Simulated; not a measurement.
# AsH₆NO₄: do the settings matter for the field gradients?

Cell: a structure deposited in the COD, its atoms then relaxed with PBE in this cell.

```cif
data_AsH6NO4
_symmetry_space_group_name_H-M 'I-42d'
_symmetry_Int_Tables_number 122
_cell_length_a 7.7020
_cell_length_b 7.7020
_cell_length_c 7.7150
_cell_angle_alpha 90.000
_cell_angle_beta 90.000
_cell_angle_gamma 90.000
loop_
_atom_site_label
_atom_site_type_symbol
_atom_site_symmetry_multiplicity
_atom_site_Wyckoff_symbol
_atom_site_fract_x
_atom_site_fract_y
_atom_site_fract_z
H1 H 8 d 0.1531 0.2500 0.1250
H5 H 16 e 0.1096 0.0202 0.5758
As As 4 a 0.0000 0.0000 0.0000
N N 4 b 0.0000 0.0000 0.5000
O O 16 e 0.1598 0.0927 0.1241
```

One atom of each set is listed; the run and its k-mesh use a cell of 24 atoms with edges of 6.67, 6.67, 6.67 Å.

Reference run. Method: Kohn–Sham DFT, PBE, plane waves and PAW, scalar-relativistic, 420 eV cutoff, Γ-centred 5×5×5 k-points, Fermi–Dirac smearing 0.02 eV.

(1) The input is changed as follows: `hamiltonian.dispersion`: not typed → d4; `scf.eigensolver.kind`: not typed → davidson; `basis.precision`: not typed → f64. What happens to V_zz (10²¹ V/m²) and η?

Results:

(1) 

| site | V_zz reference | η reference | V_zz changed | η changed |
| --- | --- | --- | --- | --- |
| H1 | 0.49 | 0.30 | 0.49 | 0.30 |
| H5 | 2.73 | 0.03 | 2.73 | 0.03 |
| As | 1.78 | 0.00 | 1.78 | 0.00 |
| N | -0.23 | 0.00 | -0.23 | 0.00 |
| O | 12.89 | 0.50 | 12.89 | 0.50 |

All printed values agree. The dispersion term itself leaves the density as it is.

On the reference run: The lattice is static: at room temperature ammonium may turn and average the couplings of its hydrogen. The entry's hydrogen positions were far off; the other atoms hardly move on relaxation.

Cost: of two timed runs behind this (inputs of 24 atoms), the shorter needed 39 s of wall time and the longer 1.9 min, on one thread of Intel Xeon Platinum 8375C (Ice Lake). Launch command: `dft run input.yaml --threads 1 --pin off --max-ram 2560MiB --backend cpu --events-out ev --progress --plain --runs-dir out`. The hosts were shared with other jobs. The program was a development build.
